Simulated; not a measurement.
**NaH with an H vacancy: Gradients around a point defect**

Defect: an H vacancy, cell charge +1, 53 atoms; a supercell of NaH (rock salt type, Fm-3m) built from a Materials Project structure (computed, not necessarily an observed phase), with all atoms left at the host's positions.

Space group Fm-3m (No. 225); a = 14.3185 Å.

| site | Wyckoff | site symmetry | x | y | z |
| --- | --- | --- | --- | --- | --- |
| Na1 | 32f | .3m | 0.3333 | 0.8333 | 0.8333 |
| Na2 | 24e | 4m.m | 0.5000 | 0.0000 | 0.8333 |
| Na6 | 48h | m.m2 | 0.8333 | 0.1667 | 0.0000 |
| Na27 | 4a | m-3m | 0.0000 | 0.5000 | 0.5000 |
| H28 | 48i | m.m2 | 0.6667 | 0.1667 | 0.0000 |
| H31 | 32f | .3m | 0.8333 | 0.1667 | 0.1667 |
| H41 | 24e | 4m.m | 0.0000 | 0.5000 | 0.3333 |

One atom of each set is listed; the run and its k-mesh use a cell of 53 atoms with edges of 10.12, 10.12, 10.12 Å.

The vacancy sits at fractional position (0.5000, 0.0000, 0.0000).

Computed with an electronic-structure code: DFT, PBE, plane waves and PAW, scalar-relativistic, 420 eV cutoff, Γ-centred 3×3×3 k-points, Fermi–Dirac smearing 0.01 eV, cell charge +1.

C_Q = eQV_zz/h, which is 24.18 MHz for Q = 1 b and V_zz = 10²¹ V/m²; η = (V_xx − V_yy)/V_zz.

Moments used: Q(23Na) = 104.0 mb; Q(2H) = 2.858 mb.

Problem. List the sites by distance from the defect with their parameters.

Solution. The run is not spin-polarised.

```json
{"site": "Na2", "atoms alike": "6", "distance (Å)": "2.39", "V_zz (10²¹ V/m²)": "1.42", "η": "0.00", "C_Q (MHz)": "3.57"}
{"site": "H28", "atoms alike": "12", "distance (Å)": "3.37", "V_zz (10²¹ V/m²)": "<0.005", "η": "–", "C_Q (MHz)": "≈0"}
{"site": "Na1", "atoms alike": "8", "distance (Å)": "4.13", "V_zz (10²¹ V/m²)": "<0.005", "η": "–", "C_Q (MHz)": "≈0"}
{"site": "H41", "atoms alike": "6", "distance (Å)": "4.77", "V_zz (10²¹ V/m²)": "<0.005", "η": "–", "C_Q (MHz)": "≈0"}
{"site": "Na6", "atoms alike": "12", "distance (Å)": "5.34", "V_zz (10²¹ V/m²)": "-0.11", "η": "0.44", "C_Q (MHz)": "-0.267"}
{"site": "H31", "atoms alike": "8", "distance (Å)": "5.85", "V_zz (10²¹ V/m²)": "<0.005", "η": "–", "C_Q (MHz)": "≈0"}
{"site": "Na27", "atoms alike": "1", "distance (Å)": "7.16", "V_zz (10²¹ V/m²)": "0.00", "η": "–", "C_Q (MHz)": "0"}
```

In the pure host every site is cubic and has no gradient, so all of these come from the defect and its images.

The defect repeats with the cell of 53 atoms, so it feels its images. Na6, H31 and Na27 lie about as near to a second image as to the first, so V_zz and η there (zeros too) aren't those beside a lone defect. A uniform background compensates the cell's charge. The neighbours have not yet relaxed around the defect (largest force 0.74 eV/Å), and relaxing can change the values around it severalfold.

The run behind this (53 atoms in its input) took 58 s of wall time on one thread of Arm Neoverse V2, with a peak memory of 1.3 GiB. The command was `dft run input.yaml --threads 1 --pin off --max-ram 3072MiB --backend cpu --events-out ev --progress --plain --runs-dir out`. The machine was shared with other jobs. The program was a development build.
